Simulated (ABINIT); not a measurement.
# InAs (P6_3mc) in ABINIT: a series of runs

Aim: see how the results for InAs move with the level of theory and the settings. Levels: LDA, PBEsol. Tasks: optical spectrum, phonons at a zone-boundary q, positron lifetime.

All numbers are computed with ABINIT 10.8.3 (patched build); they aren't measurements. Logs are shortened: lines on timing, memory, paths and dates and some standing lists are left out, and cuts for length are marked. The log counts tension as positive stress, the text compression.

## (1) Starting point

The structure is hexagonal, space group P6_3mc (No. 186). The conventional cell has a = 4.311 Å, b = 4.311 Å, c = 7.089 Å, α = 90.00°, β = 90.00°, γ = 120.00°. In (site symmetry 3m) is surrounded by 4 As at 2.64 to 2.65 Å. As (site symmetry 3m) has 4 In at 2.64 to 2.65 Å as nearest neighbours.

Measurements of this composition are mostly on another form, of space group No. 216.

## (2) Optical spectrum, LDA

Input file run.abi:

```
# Datasets
ndtset 3

# Pseudopotentials
pp_dirpath "./"
pseudos "In.upf, As.upf"

# Structure
acell 8.1473646477 8.1473646478 13.3958633024
rprim
     1.0000000000     0.0000000000     0.0000000000
    -0.5000000000     0.8660254038     0.0000000000
     0.0000000000     0.0000000000     1.0000000000
ntypat 2
znucl 49 33
natom 4
typat 1 1 2 2
xred
            1/3            2/3   0.0005881400
            2/3            1/3   0.5005881400
            1/3            2/3   0.3749118600
            2/3            1/3   0.8749118600

# Plane-wave basis
ecut 925.187132 eV

# k points
ngkpt 4 4 4
nshiftk 1
shiftk 0.0 0.0 0.5
istwfk *1

# Exchange and correlation
ixc 7

# Bands and occupations
occopt 3
tsmear 0.00183747

# SCF cycle
nstep 80

# Output
iomode 3
prteig 0
prtebands 0

# Dataset 1: ground state
nband1 34
tolvrs1 1.0e-12
prtden1 1
prtwf1 0
kptopt1 1

# Dataset 2: empty bands at fixed density
iscf2 -3
getden2 1
nband2 40
nbdbuf2 4
tolwfr2 1.0e-12
nstep2 120
prtden2 0
kptopt2 1

# Dataset 3: wave functions and velocity matrix elements in the full zone
optdriver3 8
wfk_task3 "wfk_optics_fullbz"
getwfk3 2
nband3 36
kptopt3 1
prtevk3 1
inclvkb3 2
```

Input file optic.abi:

```
&FILES
 ddkfile_1 = 'runo_DS3_1_EVK.nc',
 ddkfile_2 = 'runo_DS3_2_EVK.nc',
 ddkfile_3 = 'runo_DS3_3_EVK.nc',
 wfkfile = 'runo_DS3_WFK.nc'
/
&PARAMETERS
 broadening = 0.003675,
 domega = 0.002,
 maxomega = 0.8,
 scissor = 0.000000,
 tolerance = 0.002
/
&COMPUTATIONS
 num_lin_comp = 2,
 lin_comp = 11,33,
 num_nonlin_comp = 0
/
```

Potentials or basis: PseudoDojo NC SR LDA v0.4.1 standard.

Launch:

```console
abinit run.abi > log 2>&1
optic optic.abi > optic.log 2>&1
```

run.abo:

```text
.Version 10.8.3 of ABINIT
 DATASET    1 : space group P6_3 m c (#186); Bravais hP (primitive hexag.)
================================================================================
 Values of the parameters that define the memory need for DATASET  1.
     intxc =       0    ionmov =       0      iscf =       7    lmnmax =       6
     lnmax =       6     mgfft =      72  mpssoang =       3    mqgrid =    3517
     natom =       4  nloc_mem =       1    nspden =       1   nspinor =       1
    nsppol =       1      nsym =      12    n1xccc =    2501    ntypat =       2
    occopt =       3   xclevel =       1
       mpw =        7343          nfft =      145800          nkpt =           8
================================================================================
================================================================================
[... 13 lines left out ...]
 DATASET    3 : space group P6_3 m c (#186); Bravais hP (primitive hexag.)
================================================================================
 Values of the parameters that define the memory need for DATASET  3.
     intxc =       0    ionmov =       0      iscf =       7    lmnmax =       6
     lnmax =       6     mgfft =      72  mpssoang =       3    mqgrid =    3517
     natom =       4  nloc_mem =       1    nspden =       1   nspinor =       1
    nsppol =       1      nsym =      12    n1xccc =    2501    ntypat =       2
    occopt =       3   xclevel =       1
       mpw =        7343          nfft =      145800          nkpt =           8
================================================================================
================================================================================

--------------------------------------------------------------------------------
------------- Echo of variables that govern the present computation ------------
--------------------------------------------------------------------------------
 -outvars: echo values of preprocessed input variables --------
            acell      8.1473646477E+00  8.1473646478E+00  1.3395863302E+01 Bohr
              amu      1.14820000E+02  7.49215900E+01
             ecut      3.40000000E+01 Hartree
           getden1          0
           getden2          1
           getden3          0
           getwfk1          0
           getwfk2          0
           getwfk3          2
             iscf1          7
             iscf2         -3
             iscf3          7
              ixc           7
           jdtset        1    2    3
         kptrlatt        4    0    0      0    4    0      0    0    4
          kptrlen      3.25894586E+01
            natom           4
            nband1         34
            nband2         40
            nband3         36
           nbdbuf1          0
           nbdbuf2          4
           nbdbuf3          0
           ndtset           3
            ngfft          45      45      72
             nkpt           8
            nstep1         80
            nstep2        120
            nstep3         80
             nsym          12
           ntypat           2
           occopt           3
        optdriver1          0
        optdriver2          0
        optdriver3          8
           prtden1          1
           prtden2          0
           prtden3          1
        prtebands           0
           prteig           0
           prtevk1          0
           prtevk2          0
           prtevk3          1
            prtwf1          0
            prtwf2          1
            prtwf3          1
            rprim      1.0000000000E+00  0.0000000000E+00  0.0000000000E+00
                      -5.0000000000E-01  8.6602540380E-01  0.0000000000E+00
                       0.0000000000E+00  0.0000000000E+00  1.0000000000E+00
           shiftk      0.00000000E+00  0.00000000E+00  5.00000000E-01
          spgroup         186
           tolvrs1     1.00000000E-12
           tolvrs2     0.00000000E+00
           tolvrs3     0.00000000E+00
           tolwfr1     0.00000000E+00
           tolwfr2     1.00000000E-12
           tolwfr3     0.00000000E+00
           tsmear      1.83747000E-03 Hartree
            typat      1  1  2  2
         wfk_task1          0
         wfk_task2          0
         wfk_task3          7
           xangst     -1.7639800249E-11  2.4891877760E+00  4.1691983482E-03
                       2.1556998488E+00  1.2445938880E+00  3.5485619859E+00
                      -1.7639800249E-11  2.4891877760E+00  2.6576697851E+00
[... 270 lines left out ...]
convergence: {deltae:  0.000E+00, res2:  0.000E+00, residm:  9.959E-13, diffor:  0.000E+00, }
etotal    :  -3.44454100E+02
entropy   :   0.00000000E+00
fermie    :   1.42780133E-01
cartesian_stress_tensor: null
pressure_GPa: null
xred      :
- [  3.3333E-01,   6.6667E-01,   5.8814E-04, In]
- [  6.6667E-01,   3.3333E-01,   5.0059E-01, In]
- [  3.3333E-01,   6.6667E-01,   3.7491E-01, As]
- [  6.6667E-01,   3.3333E-01,   8.7491E-01, As]
cartesian_forces: null
force_length_stats: {min: null, max: null, mean: null, }
...

 Integrated electronic density in atomic spheres:
 ------------------------------------------------
 Atom  Sphere_radius  Integrated_density
    1        2.00000          9.90768127
    2        2.00000          9.90768127
    3        2.00000         12.36932055
    4        2.00000         12.36932055
================================================================================

 ----iterations are completed or convergence reached----

 Mean square residual over all n,k,spin=   59.652E-14; max=  99.594E-14
 reduced coordinates (array xred) for    4 atoms
       0.333333333333      0.666666666667      0.000588140000
       0.666666666667      0.333333333333      0.500588140000
       0.333333333333      0.666666666667      0.374911860000
       0.666666666667      0.333333333333      0.874911860000

 cartesian coordinates (angstrom) at end:
    1     -0.00000000001764     2.48918777604255     0.00416919834819
    2      2.15569984876852     1.24459388802127     3.54856198594458
    3     -0.00000000001764     2.48918777604255     2.65766978513669
    4      2.15569984876852     1.24459388802127     6.20206257273307
 length scales=  8.147364647700  8.147364647800 13.395863302400 bohr
              =  4.311399697555  4.311399697608  7.088785575193 angstroms
 Eigenvalues (hartree) for nkpt=   8  k points:
 kpt#   1, nband= 40, wtk=  0.03125, kpt=  0.0000  0.0000  0.1250 (reduced coord)
  -1.15930   -1.15926   -1.15888   -1.15888   -1.15882   -1.15882   -1.15835   -1.15835
  -1.15827   -1.15827   -0.39786   -0.39407   -0.39352   -0.39352   -0.39289   -0.39289
  -0.38998   -0.38998   -0.38929   -0.38929   -0.29733   -0.25104   -0.07134    0.08881
   0.09871    0.09871    0.13325    0.13325    0.15140    0.15418    0.27065    0.27065
   0.27620    0.32282    0.32282    0.39172    0.39455    0.42395    0.42395    0.45260
      occupation numbers for kpt#   1
   2.00000    2.00000    2.00000    2.00000    2.00000    2.00000    2.00000    2.00000
   2.00000    2.00000    2.00000    2.00000    2.00000    2.00000    2.00000    2.00000
   2.00000    2.00000    2.00000    2.00000    2.00000    2.00000    2.00000    2.00000
   2.00000    2.00000    1.98890    1.98890    0.01819    0.00403    0.00000    0.00000
   0.00000    0.00000    0.00000    0.00000    0.00000    0.00000    0.00000    0.00000
 prteigrs : prtvol=0 or 1, do not print more k-points.

--- !EnergyTerms
iteration_state     : {dtset: 2, }
comment             : Components of total free energy in Hartree
kinetic             :  2.35355836751420E+02
hartree             :  1.06100285203976E+02
xc                  : -8.61773640149389E+01
Ewald energy        : -1.83252608157264E+02
psp_core            :  7.75089779528656E+00
local_psp           : -2.93059539441234E+02
non_local_psp       : -1.31171593727425E+02
internal            : -3.44454085590180E+02
'-kT*entropy'       : -1.55469383235996E-05
total_energy        : -3.44454101137118E+02
...

--- !EnergyTermsDC
iteration_state     : {dtset: 2, }
comment             : '"Double-counting" decomposition of free energy'
band_energy         : -3.16840062593200E+01
Ewald energy        : -1.83252608157264E+02
psp_core            :  7.75089779528656E+00
xc_dc               : -1.37268368223637E+02
internal            : -3.44454084844934E+02
'-kT*entropy'       : -1.55469383235996E-05
total_energy_dc     : -3.44454100391872E+02
...

================================================================================
== DATASET  3 ==================================================================

--- !DatasetInfo
iteration_state: {dtset: 3, }
dimensions: {natom: 4, nkpt: 8, mband: 36, nsppol: 1, nspinor: 1, nspden: 1, mpw: 7343, }
cutoff_energies: {ecut:  34.0, pawecutdg:  -1.0, }
electrons: {nelect:   5.60000000E+01, charge:   0.00000000E+00, occopt:   3.00000000E+00, tsmear:   1.83747000E-03, }
meta: {optdriver: 8, wfk_task: 7, }
...

 mkfilename : getwfk/=0, take file _WFK from output of DATASET   2.

 Exchange-correlation functional for the present dataset will be:
  LDA: Perdew-Wang 92 LSD fit to Ceperley-Alder data - ixc=7
  J.P.Perdew and Y.Wang, PRB 45, 13244 (1992)

--------------------------------------------------------------------------------

 Computation of velocity matrix elements (DDK)

 Parameters extracted from the Abinit header:
    ecut:     34.0
    nkpt:    64
    mband:   40
    nsppol:  1
    nspinor: 1
    useylm:  0
    inclvkb: 2
    bmin: 1, bmax: 40
    Computing diagonal and off-diagonal matrix elements
    Between band index bmin: 1, bmax: 40

== END DATASET(S) ==============================================================
================================================================================

 -outvars: echo values of variables after computation  --------
            acell      8.1473646477E+00  8.1473646478E+00  1.3395863302E+01 Bohr
           etotal1    -3.4445410039E+02
           etotal2    -3.4445410039E+02
           etotal3     0.0000000000E+00
            fcart1    -1.3219711353E-28 -2.2897211723E-28 -2.0166680055E-04
                       3.9659134058E-28  6.8691635170E-28 -2.0166680055E-04
                      -1.3219711353E-28 -2.2897211723E-28  2.0166680055E-04
                      -1.3219711353E-28 -2.2897211723E-28  2.0166680055E-04
            fcart3     0.0000000000E+00  0.0000000000E+00  0.0000000000E+00
                       0.0000000000E+00  0.0000000000E+00  0.0000000000E+00
                       0.0000000000E+00  0.0000000000E+00  0.0000000000E+00
                       0.0000000000E+00  0.0000000000E+00  0.0000000000E+00
            rprim      1.0000000000E+00  0.0000000000E+00  0.0000000000E+00
                      -5.0000000000E-01  8.6602540380E-01  0.0000000000E+00
                       0.0000000000E+00  0.0000000000E+00  1.0000000000E+00
           strten1     3.4466266542E-04  3.4466266479E-04  3.7236982022E-04
                       0.0000000000E+00  0.0000000000E+00  7.3766178906E-14
           strten3     0.0000000000E+00  0.0000000000E+00  0.0000000000E+00
                       0.0000000000E+00  0.0000000000E+00  0.0000000000E+00
           xangst     -1.7639800249E-11  2.4891877760E+00  4.1691983482E-03
                       2.1556998488E+00  1.2445938880E+00  3.5485619859E+00
                      -1.7639800249E-11  2.4891877760E+00  2.6576697851E+00
                       2.1556998488E+00  1.2445938880E+00  6.2020625727E+00
             xred      3.3333333333E-01  6.6666666667E-01  5.8814000000E-04
                       6.6666666667E-01  3.3333333333E-01  5.0058814000E-01
                       3.3333333333E-01  6.6666666667E-01  3.7491186000E-01
                       6.6666666667E-01  3.3333333333E-01  8.7491186000E-01
 Calculation completed.
```

It took 2.9 min on 1 thread of Arm Neoverse V2, shared host; peak memory 0.36 GiB.

What came out:

* Free energy: -9373.0736 eV
* Largest force: 0.010 eV/Å

Forces in eV/Å, atoms in the order of the input:
```
In   0.000  0.000 -0.010
In   0.000  0.000 -0.010
As   0.000  0.000  0.010
As   0.000  0.000  0.010
```

Dielectric function (mean over the directions given):
```tsv
energy (eV)	real part	imaginary part
0.33	48.12	12.84
0.76	9.57	6.83
1.31	30.83	9.21
1.74	3.01	11.31
2.29	16.01	19.34
2.83	8.55	12.45
3.27	-7.47	28.06
3.81	-11.14	11.90
4.25	3.44	6.21
4.79	-5.29	21.96
5.33	-9.03	6.34
5.77	-5.70	4.00
6.31	-2.41	3.09
6.75	-2.68	3.56
7.29	-3.41	3.92
7.84	-3.88	2.00
8.27	-1.87	1.77
8.82	-2.73	1.47
9.36	-2.00	1.16
9.80	-1.87	1.03
10.34	-1.65	0.43
10.78	-1.01	0.34
11.32	-0.88	0.64
11.86	-0.78	0.28
12.30	-0.58	0.30
12.84	-0.50	0.32
13.28	-0.34	0.23
13.82	-0.18	0.12
14.37	-0.05	0.09
14.80	0.09	0.10
15.35	0.24	0.13
15.89	0.22	0.36
16.33	0.20	0.23
16.87	0.40	0.14
17.31	0.42	0.16
17.85	0.58	0.23
18.39	0.53	0.40
18.83	0.52	0.51
19.38	0.59	0.48
19.92	0.28	0.34
```

Caveat: the k mesh is coarse (spacing up to 0.42 Å⁻¹), so the values aren't converged; the intraband (Drude) term is left out; the cutoff is too short for stress, so the log's stress isn't used; spectra need much finer meshes, so this one isn't converged; independent-particle spectra lack excitons.

(Continued in part 2 of 2.)
